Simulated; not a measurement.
**Energy against total moment in MnB2**

System: MnB2, an experimental structure (space group P6/mmm); the cell holds 3 atoms. The computed pressure is over 10 GPa in size, so the cell is far from the computed equilibrium volume. Source: COD entry 1510756; it may be a high-temperature, high-pressure or metastable form.

```xyz
3
Lattice="3.0050 0.0000 0.0000 -1.5025 2.6024 0.0000 0.0000 0.0000 3.0380" Properties=species:S:1:pos:R:3 pbc="T T T"
Mn    0.0000    0.0000    0.0000
B     0.0000    1.7349    1.5190
B     1.5025    0.8675    1.5190
```

Atoms are numbered from 1 in the order listed.

Method: DFT, PBE, PAW, plane waves, scalar-relativistic.

```yaml
plane_wave_cutoff: 420 eV
k_point_mesh: 9×9×8 (Γ-centred)
occupations: Fermi–Dirac smearing, 0.1 eV
valence_electrons: 21
```

Moments by site are taken inside atomic spheres; the rest lies between them.

For a metal this mesh leaves errors of several meV/atom.

The total moment of the cell is held fixed (separate Fermi levels for the two spins), shared at the start among the Mn atoms with one sign; no search for lower states follows. Energies are free energies per cell above the lowest run, the runs with a free moment included. Each row is one local solution, which need not be the lowest state at that M. The run at M = 0 starts without moments and gives the spin-unpolarised solution. The cell holds one magnetic atom, so only parallel order fits; orders in a larger cell may lie lower.

The run at M = 1.76 μB took 1.3 s on 2 threads of x86-64 server CPU, with other jobs on the host, peak memory 0.36 GiB.

```
fixed M (μB/cell)  F − F(lowest) (meV/cell)  moments of Mn1 (μB)
             0.00                       410                 0.00
             0.44                         ?                    ?
             0.88                       234                 0.91
             1.32                        98                 1.34
             1.76                         9                 1.73
             2.20                        13                 2.10
             2.65                         ?                    ?
             3.09                       267                 2.81
             3.53                       604                 3.10
```

Q: Fill in the row for M = 0.44 μB.

A: 344 meV; moments Mn1 0.46 μB.

Q: Fill in the row for M = 2.65 μB.

A: 92 meV; moments Mn1 2.48 μB.

Q: Where do runs with a free total moment end?

A: “usual moment scaled by 0.1, free total moment [Mn1 0.45 μB]” ends at 1.95 μB, 0 meV; “usual moment, free total moment [Mn1 4.50 μB]” ends at 1.95 μB, 0 meV.
